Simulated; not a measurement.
**O_i (8-fold void) in MgO (Fm-3m): charge-transition levels and formation energies**

Wanted: the transition levels of a self-interstitial in MgO (Fm-3m), from a cell of 54 host atoms with 1 O put in.

Calculated with an electronic-structure code; place-levels on r2SCAN runs: charge-transition levels and formation energies with image-charge correction and potential alignment at the atomic sites; PAW set soft_1.

**Measured values to reproduce.**

“Electronic structure of alkaline earth and post-transition metal oxides” (2009, arxiv:0908.1581) quotes from earlier work for MgO, rocksalt (bulk crystal): band gap (literature experimental gap) 7.83 eV [Literature value based on experiment; other listed experimental values range from 7.7 to …].

### 1. Starting point

The cell holds 55 atoms: 27 Mg and 28 O. Its edges and angles: a = 8.925 Å, b = 8.925 Å, c = 8.925 Å, α = 60.0°, β = 60.0°, γ = 60.0°. It derives from MgO (space group Fm-3m). Nearest the centre at fractional (0.250, 0.250, 0.917): O55 at 0.00 Å, Mg25 at 1.82 Å, O2 at 1.82 Å, Mg19 at 1.82 Å, O24 at 1.82 Å, O12 at 1.82 Å, Mg7 at 1.82 Å, Mg29 at 1.82 Å.

The host's dielectric constants go in as inputs: 3.24 for the electrons alone, 10.37 with the ions, from a response run on this crystal (DFPT, PBEsol) at that run's own cell.

The cell's shortest repeat is 8.9 Å.

### 2. Charge states

A transition level is the Fermi level at which two charge states cost the same, so each charge needs its own total energy, at its own relaxed structure.

Each atom starts 0.05 Å or so off its site in a random direction: a symmetric start keeps its symmetry, and would miss off-centre moves and Jahn–Teller distortions. Forces are taken at one point at (¼, ¼, ¼). The cell holds 2 electrons more than the neutral one, with a uniform background that keeps it neutral on the whole.

The sampling was tested on the host first: at the k-points planned (1x1x1 shifted 0.25 0.25 0.25) its energy lies 0.020 eV an atom from the dense-mesh value, under the bound of 0.02 eV set for this test; that bounds the host's error, not the defect's.

One state's input; the others differ in charge, spin, start and seed, and in occupations where the table says so.

File qm2.relax/input.yaml:

```yaml
crystal:
  lattice:
    - [0.0, 6.31124291, 6.31124291]
    - [6.31124291, 0.0, 6.31124291]
    - [6.31124291, 6.31124291, 0.0]
  atoms:
    - { symbol: Mg, position: [0.0, 0.0, 0.0] }
    - { symbol: O, position: [0.16666667, 0.16666667, 0.16666667] }
    - { symbol: Mg, position: [0.0, 0.0, 0.33333333] }
[... 2 atom lines left out ...]
    - { symbol: O, position: [0.16666667, 0.16666667, 0.83333333] }
    - { symbol: Mg, position: [0.0, 0.33333333, 0.0] }
    - { symbol: O, position: [0.16666667, 0.5, 0.16666667] }
    - { symbol: Mg, position: [0.0, 0.33333333, 0.33333333] }
[... 2 atom lines left out ...]
    - { symbol: O, position: [0.16666667, 0.5, 0.83333333] }
    - { symbol: Mg, position: [0.0, 0.66666667, 0.0] }
    - { symbol: O, position: [0.16666667, 0.83333333, 0.16666667] }
[... 4 atom lines left out ...]
    - { symbol: Mg, position: [0.33333333, 0.0, 0.0] }
    - { symbol: O, position: [0.5, 0.16666667, 0.16666667] }
    - { symbol: Mg, position: [0.33333333, 0.0, 0.33333333] }
[... 2 atom lines left out ...]
    - { symbol: O, position: [0.5, 0.16666667, 0.83333333] }
    - { symbol: Mg, position: [0.33333333, 0.33333333, 0.0] }
[... 3 atom lines left out ...]
    - { symbol: Mg, position: [0.33333333, 0.33333333, 0.66666667] }
    - { symbol: O, position: [0.5, 0.5, 0.83333333] }
[... 1 atom line left out ...]
    - { symbol: O, position: [0.5, 0.83333333, 0.16666667] }
[... 4 atom lines left out ...]
    - { symbol: Mg, position: [0.66666667, 0.0, 0.0] }
[... 6 atom lines left out ...]
    - { symbol: O, position: [0.83333333, 0.5, 0.16666667] }
[... 10 atom lines left out ...]
    - { symbol: O, position: [0.25, 0.25, 0.916667] }
  host:
    repeats: [3, 3, 3]
    atoms:
      - { symbol: Mg, position: [0.0, 0.0, 0.0] }
      - { symbol: O, position: [0.5, 0.5, 0.5] }
total_charge: -2
basis:
  ecutwfc: 500
  xc_grid: 2
hamiltonian:
  xc: r2scan
  pseudopotentials: { kind: paw, paw: { folder: soft_1 } }
kpoints:
  mp_grid: { grid: [1, 1, 1], shift: [0.25, 0.25, 0.25] }
scf:
  occupations: { method: fixed }
  max_iter: 80
output:
  forces: true
  charged_corrections:
    epsilon: 3.24
    static_epsilon: 10.37
    defect_position: [0.25, 0.25, 0.916667]
relax:
  f_tol: 0.02
  max_steps: 80
  random_displacement: { amplitude: 0.05, seed: 1718 }
checkpoint:
  write: "../qm2.relax.run"
  compress: false
  write_wavefunctions: true
  write_every: 100000
```

The run is started by

```
dft run input.yaml --threads 4 --pin off --max-ram 15073MiB --backend cpu --events-out ev --progress --plain --runs-dir out
```

Defect states can disperse in a cell of this size, so the energy is taken again at a 2×2×2 shifted mesh, on the relaxed structure.

The run of this state that the levels use, under r2SCAN:

File qm2.point/input.yaml:

```yaml
crystal:
  checkpoint: "../qm2.relax.run"
  host: checkpoint
total_charge: -2
basis:
  ecutwfc: 500
  xc_grid: 2
hamiltonian:
  xc: r2scan
  pseudopotentials: { kind: paw, paw: { folder: soft_1 } }
kpoints:
  mp_grid: { grid: [2, 2, 2], shift: [0.5, 0.5, 0.5] }
scf:
  occupations: { method: fermi_dirac, width: 0.01 }
  max_iter: 80
output:
  forces: true
  eigenvalues: true
  charged_corrections:
    epsilon: 3.24
    static_epsilon: 10.37
    defect_position: [0.25, 0.25, 0.916667]
  eigenstates: { localisation: true }
  populations: true
  band_densities: [{ bands: [v1, v1] }, { bands: [c1, c1] }]
  write_density: true
  write_potential: true
  volumetric_format: npy
  elf: true
checkpoint:
  read: "../qm2.relax.run"
  write: "../qm2.point.run"
  compress: false
  write_wavefunctions: false
  write_every: 100000
```

Relaxations under r2SCAN at one point at (¼, ¼, ¼); times on 4 threads of Arm Neoverse V1, shared host:

```
charge  moment (μB)  occupations        outcome  steps  largest displacement against the far atoms (Å)     time
    −2            0        fixed      converged      7                                            0.43     90 s
    −2            2        fixed      converged     11                                            0.92  5.1 min
    −1            1        fixed      converged     10                                            0.91  4.5 min
     0            0        fixed  not converged      -                                               -     76 s
     0            0  fermi-dirac      converged     10                                            1.10  2.2 min
     0            2        fixed      converged     10                                            0.41  4.6 min
    +1            1        fixed      converged     14                                            1.15  7.6 min
```

Single points under r2SCAN at a 2×2×2 shifted mesh; times on 4 threads of Arm Neoverse V1, shared host:

```
charge  moment (μB)  occupations    outcome     time
    −2            0  fermi-dirac  converged     66 s
    −2            2  fermi-dirac  converged  2.6 min
    −1            1  fermi-dirac  converged  2.2 min
     0            0  fermi-dirac  converged     64 s
     0            2  fermi-dirac  converged  2.9 min
    +1            1  fermi-dirac  converged  2.7 min
```

Distances (Å) from O55 to the nearest atoms after relaxation with r2SCAN:

```
charge  moment (μB)       1.       2.       3.       4.      5.      6.
    −2            0  Mg 1.82  Mg 1.82  Mg 1.82  Mg 1.82  O 2.25  O 2.25
    −2            2  Mg 1.83  Mg 1.84  Mg 1.85   O 1.86  O 2.41  O 2.42
    −1            1  Mg 1.84  Mg 1.84  Mg 1.84   O 1.86  O 2.42  O 2.42
     0            0   O 1.41  Mg 1.91  Mg 1.92  Mg 1.92  O 2.50  O 2.50
     0            2  Mg 1.81  Mg 2.00  Mg 2.00  Mg 2.01  O 2.03  O 2.05
    +1            1   O 1.36  Mg 1.92  Mg 1.96  Mg 2.02  O 2.44  O 2.50
```

(Continued in part 2 of 2.)

[Logs are printed without paths, hosts, clocks, repeated set-up lines and the standing remarks that a program may print on its own settings, such as how far it seeks lower states.]

[Hosts, paths, dates, database ids (printed as entryN), source tags and the programs' standing remarks are cut or masked in the printed files.]

[Where a table of states has a column of steps, it counts the stored structures, which are thinned; the runs took as many ionic steps or more.]

[A defect's name tells the site on which it was built; relaxed atoms can leave that site.]

[For some hosts the program warned that the k-mesh of the response run may be too coarse for force constants and the static dielectric constant; such warnings are not shown here.]
